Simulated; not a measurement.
Mo$_{2}$N, settings compared

Run with:

```bash
dft run input.yaml --threads 1 --pin off --max-ram 2560MiB --backend cpu --events-out ev --progress --plain --runs-dir out
```

Input:

```yaml
crystal:
  lattice:
    - [0.0, 4.230227, 0.0]
    - [4.230227, 0.0, 0.0]
    - [2.115113, 2.115113, -4.028787]
  atoms:
    - { symbol: Mo, position: [0.258, 0.258, 0.484] }
    - { symbol: Mo, position: [0.008, 0.508, 0.984] }
    - { symbol: Mo, position: [0.492, 0.992, 0.016] }
    - { symbol: Mo, position: [0.742, 0.742, 0.516] }
    - { symbol: "N", position: [0.0, 0.0, 0.0] }
    - { symbol: "N", position: [0.75, 0.25, 0.5] }
  symmetry: { tolerance: 0.0003 }
kpoints:
  mp_grid: { grid: [5, 5, 5], shift: [0, 0, 0] }
magnetization:
  spin_polarized: false
scf:
  occupations: { method: fermi_dirac }
hamiltonian:
  pseudopotentials: { kind: paw }
  xc: pbe
basis:
  ecutwfc: 420
output:
  forces: true
  stress: true
  eigenvalues: true
  write_density: true
  write_potential: true
  elf: true
  volumetric_format: npy
relax:
  max_steps: 40
  cell: {}
```

Origin of the cell: a database entry, scaled a little.

The smearing width isn't typed, so it takes its default of 0.1 eV.

Output of this run (shortened):

```
SCF iter   1: F=—  HF=-20593.768137 eV  Δρ=5.02e-3  dr2=1.02e-2
SCF iter   2: F=—  HF=-20593.769279 eV  Δρ=2.63e-3  dr2=2.22e-3
SCF iter   3: F=—  HF=-20593.770161 eV  Δρ=5.40e-4  dr2=1.27e-4
SCF iter   4: F=—  HF=-20593.770181 eV  Δρ=8.37e-5  dr2=3.02e-6
SCF iter   5: F=—  HF=-20593.770169 eV  Δρ=1.26e-5  dr2=6.96e-8
SCF iter   6: F=-20593.770169 eV  HF=-20593.770169 eV  Δρ=1.86e-6  dr2=1.19e-9
relax step   1: F+E_penalty+E_count = -20593.770169 eV  Δ(F+E_penalty+E_count) = +0.000e0 eV  max|allowed force component| = 3.356e-1 eV/Å  Δτ_max = 0.0000 Å  P = +3.485 GPa  Ω = 72.094 Å³  ( […]
relax step   2: F+E_penalty+E_count = -20593.794185 eV  Δ(F+E_penalty+E_count) = -2.402e-2 eV  max|allowed force component| = 4.810e-2 eV/Å  Δτ_max = 0.0234 Å  P = +0.086 GPa  Ω = 72.621 Å³ […]
relax step   3: F+E_penalty+E_count = -20593.794562 eV  Δ(F+E_penalty+E_count) = -3.770e-4 eV  max|allowed force component| = 1.655e-2 eV/Å  Δτ_max = 0.0059 Å  P = +0.427 GPa  Ω = 72.485 Å³ […]
relax step   4: F+E_penalty+E_count = -20593.794563 eV  Δ(F+E_penalty+E_count) = -1.189e-6 eV  max|allowed force component| = 5.026e-3 eV/Å  Δτ_max = 0.0020 Å  P = -0.014 GPa  Ω = 72.606 Å³ […]
relax step   5: F+E_penalty+E_count = -20593.794577 eV  Δ(F+E_penalty+E_count) = -1.394e-5 eV  max|allowed force component| = 1.889e-3 eV/Å  Δτ_max = 0.0000 Å  P = +0.004 GPa  Ω = 72.602 Å³ […]
relax step   6: F+E_penalty+E_count = -20593.795759 eV  Δ(F+E_penalty+E_count) = -1.182e-3 eV  max|allowed force component| = 1.823e-3 eV/Å  Δτ_max = 0.0000 Å  P = +0.024 GPa  Ω = 72.602 Å³  stress off target by 5.67e-2 GPa […]
relax step   7: F+E_penalty+E_count = -20593.795755 eV  Δ(F+E_penalty+E_count) = +4.111e-6 eV  max|allowed force component| = 4.801e-5 eV/Å  Δτ_max = 0.0001 Å  P = +0.002 GPa  Ω = 72.606 Å³ […]
relax step   8: F+E_penalty+E_count = -20593.795756 eV  Δ(F+E_penalty+E_count) = -1.438e-6 eV  max|allowed force component| = 4.555e-5 eV/Å  Δτ_max = 0.0000 Å  P = +0.002 GPa  Ω = 72.606 Å³  stress off target by 3.20e-3 GPa […]
SCF 8 converged in 7 iterations: F = -20593.795756 eV  dr2 = 3.00e-16
basis re-selected at this cell: Δ(F+E_penalty+E_count) = -1.438e-6 eV, ΔP = +0.000 GPa vs the last step (what re-selecting the basis moved, of the pressure what is left beyond the Pulay corre […]
SCF converged after 7 iterations
Free energy (F): -20593.795756 eV
Harris-Foulkes:  -20593.795756 eV  (|F-HF|=3.64e-12)
Internal energy: -20593.663075 eV  (E = F + TS)
E sigma→0 (E₀):  -20593.729416 eV
Entropy (-TS):   -0.132681 eV (-22.113 meV/atom)
Fermi energy:    20.786804 eV
--- Per-component energies (eV) ---
  E_band       = -169.984060
  E_kinetic    = 2030.119123
  E_local      = -3425.685811  (includes V_loc(G=0)·N_el)
  E_nonlocal   = 660.878465
  E_hartree    = 1124.149354
  E_xc         = -855.395843
  E_vxc        = -1070.812087  (∫ρ·V_xc dr)
  E_paw        = -13058.937571  (= ΣΔE_a)
  E_vpaw       = -612.782878  (= ΣTr[D̂ρ^β])
  E_aug_tail   = 0.000419  (compensation charges beyond the density's cutoff)
  E_ewald      = -7068.791211
  E_smearing   = -0.132681  (= −TS)
  Σ components = -20593.795756   (vs F -20593.795756, Δ=0.00e0)
--- Forces (eV/Å), atoms counted from 1 ---
  atom   1  Mo    -0.000000    -0.000000    -0.000046
  atom   2  Mo    -0.000000    -0.000000    -0.000046
  atom   3  Mo     0.000000     0.000000     0.000046
  atom   4  Mo     0.000000     0.000000     0.000046
  atom   5  N      0.000000    -0.000000     0.000000
  atom   6  N     -0.000000     0.000000    -0.000000
  max |Σ_I F_I| component: 7.45e-19 eV/Å
--- Stress (GPa, compression-positive) ---
        0.003199      -0.000000      -0.000000
       -0.000000       0.003199      -0.000000
       -0.000000      -0.000000      -0.000377
  P = ⅓ Tr σ = 0.0020 GPa (0.020 kbar)
--- Relaxed structure (6 steps of the walk, 6 accepted, 2 SCFs on fresh bases) ---
  F+E_penalty+E_count = -20593.795756 eV   max|allowed force component| = 4.555e-5 eV/Å   (the final SCF, on the basis selected at the relaxed cell)
  cell:  # Å, volume = 72.6064 Å³
    - [-8.202e-15, 4.259067, -2.642e-7]
    - [4.259067, -8.202e-15, -2.642e-7]
    - [2.129533, 2.129533, -4.002633]
  atoms:
    - { symbol: Mo, position: [0.261402, 0.261402, 0.477196] }
    - { symbol: Mo, position: [0.011402, 0.511402, 0.977196] }
    - { symbol: Mo, position: [0.488598, 0.988598, 0.022804] }
    - { symbol: Mo, position: [0.738598, 0.738598, 0.522804] }
    - { symbol: N, position: [0.0, 0.0, 1.433e-19] }
    - { symbol: N, position: [0.750000, 0.250000, 0.500000] }
```

The same input was run again with these changes:

1. `basis.ecutrho_ratio` default → 12
2. `hamiltonian.dispersion` default → d3bjatm; `scf.occupations.method` fermi_dirac → tetrahedron_uncorrected
3. `hamiltonian.xc` pbe → rpbe
4. `basis.ecutwfc` 420 → "120 eV"; `scf.max_iter` default → 75

```tsv
run	end	SCF iterations	volume (Å³/atom)	max force component (eV/Å)	moment (μB)	ΔE(σ→0) (meV/atom)
base	converged	51	12.10	0.000	–	0
1	converged	51	12.10	0.000	–	0.00
2	converged	38	11.86	0.000	–	–
3	converged	49	12.26	0.000	–	–
4	relaxation steps ran out	290	–	–	–	–
```

Energies are compared only where functional, datasets, charge and starting cell are the same.

Caveats of the base run: no moments, though an odd count or open d shells may carry them; the k mesh is coarse if the cell is a metal; the relaxation held the start's symmetry, so the end may be a saddle point.

Run 2: forces and stress under tetrahedra may miss the slope of the energy.
Run 3: forces of this functional can be a tenth off on datasets made under PBE.

Time of the base run: 28 s of wall time on 1 CPU thread(s) of a shared host, from the program's own first density.
